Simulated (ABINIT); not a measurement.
AlBW:

```
CELL_PARAMETERS angstrom
1.60298 -6.95870 0.00000
1.60298 6.95870 0.00000
0.00000 0.00000 3.10445
ATOMIC_POSITIONS crystal
W 0.90958 0.09042 0.25000
W 0.09042 0.90958 0.75000
Al 0.30014 0.69986 0.75000
Al 0.69986 0.30014 0.25000
B 0.46548 0.53452 0.75000
B 0.53452 0.46548 0.25000
```

The cell comes from a database or a generator and needn't be the stable form of this composition.

```yaml
Program: ABINIT 10.8.3 (patched build)
Task: single point
Functional: PBE
Potentials_or_basis: JTH PAW PBE v2.0
Cutoff: 435 eV
k_mesh: 9 × 9 × 9
Occupations: fermi-dirac, width 0.05 eV
Spin: no spin polarisation
```

On this cell: pressure 3.4 GPa; largest force 0.097 eV/Å; band gap on the k mesh none (metal or under the smearing width).

The same run follows on a disturbed copy (atoms moved at random, drawn with an rms of 0.05 Å):

```xyz
6
Lattice="1.6030 -6.9587 0.0000 1.6030 6.9587 0.0000 0.0000 0.0000 3.1044" Properties=species:S:1:pos:R:3 pbc="T T T"
W     1.6196   -5.7423    0.7755
W     1.6220    5.7213    2.2949
Al    1.6259    2.7526    2.3569
Al    1.6030   -2.7406    0.7690
B     1.5604    0.4990    2.3523
B     1.5740   -0.4400    0.8313
```

Problem. What does the disturbed cell give?

Solution. The energy (extrapolated to zero smearing) moves by +22.1 meV/atom; pressure 5.8 GPa; largest force 1.298 eV/Å; band gap on the k mesh none (metal or under the smearing width).

Forces on the atoms (eV/Å):
```
W   -0.537  1.174  0.141
W   -0.505 -0.423  0.864
Al  -0.138  0.519 -0.269
Al   0.155 -0.462  0.058
B    0.553 -0.344  0.070
B    0.472 -0.463 -0.865
```

Stress tensor (GPa, compression positive):
```
 5.24 -0.28 -0.36
-0.28  7.53 -0.06
-0.36 -0.06  4.69
```

Caveats: the atomic spheres overlap (some runs).

Cost: of two timed runs behind this (PBE single point; inputs of 6 atoms), the shorter needed 66 s of wall time and the longer 3.7 min, on 4 MPI ranks of Arm Neoverse V2. Launch command: `mpirun --bind-to none -np 4 abinit run.abi > log 2>&1`. The hosts were shared with other jobs, which can slow a run.
